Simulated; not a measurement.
**How much do the gradients of YH₃O₃ depend on the method?**

Cell: a Materials Project structure (computed, not necessarily an observed phase).

Space group P6_3/m (No. 176); a = 6.3631, c = 3.5526 Å, γ = 120.00°.

```csv
site,Wyckoff,site symmetry,x,y,z
Y,2c,-6..,0.3333,0.6667,0.2500
H,6h,m..,0.8616,0.1402,0.2500
O,6h,m..,0.6032,0.6887,0.7500
```

One atom of each set is listed.

First run. Method: Kohn–Sham DFT, PBE, plane waves and PAW, scalar-relativistic, 420 eV cutoff, Γ-centred 4×4×6 k-points, Fermi–Dirac smearing 0.02 eV.

| site | V_zz (10²¹ V/m²) | η |
| --- | --- | --- |
| Y | -4.70 | 0.00 |
| H | 4.23 | 0.02 |
| O | 12.16 | 0.06 |

Second run. The same atoms and settings, except that the functional is r2SCAN and the cutoff is 500 eV.

Problem. What does the second run give?

Solution. 

```json
{"site": "Y", "V_zz": "-4.71", "η": "0.00", "change of V_zz": "-0.01"}
{"site": "H", "V_zz": "4.15", "η": "0.01", "change of V_zz": "-0.08"}
{"site": "O", "V_zz": "12.81", "η": "0.05", "change of V_zz": "+0.65"}
```

The largest change of V_zz is on O, from 12.16 to 12.81. In per cent, |V_zz| changes by 0 on Y, -2 on H, +5 on O (all sites that start above 0.5).

Without spin–orbit coupling (the program notes it for Y) the gradients can shift by some per cent, and by up to a factor of two, as the program warns.
For the second run: At this cell the principal stresses reach 5 GPa in size with r2SCAN, which can matter for small gradients. The largest force is 0.5 eV/Å, so the atoms aren't at the calculated equilibrium and relaxing them would move these values.

Cost: of two timed runs behind this (inputs of 14 atoms), the shorter took 4.9 s of wall time and the longer 9.4 s, on one thread of Intel Xeon 6975P-C (Granite Rapids). Launch command: `dft run input.yaml --threads 1 --pin off --max-ram 2560MiB --backend cpu --events-out ev --progress --plain --runs-dir out`. The hosts were shared with other jobs. The program was a development build.
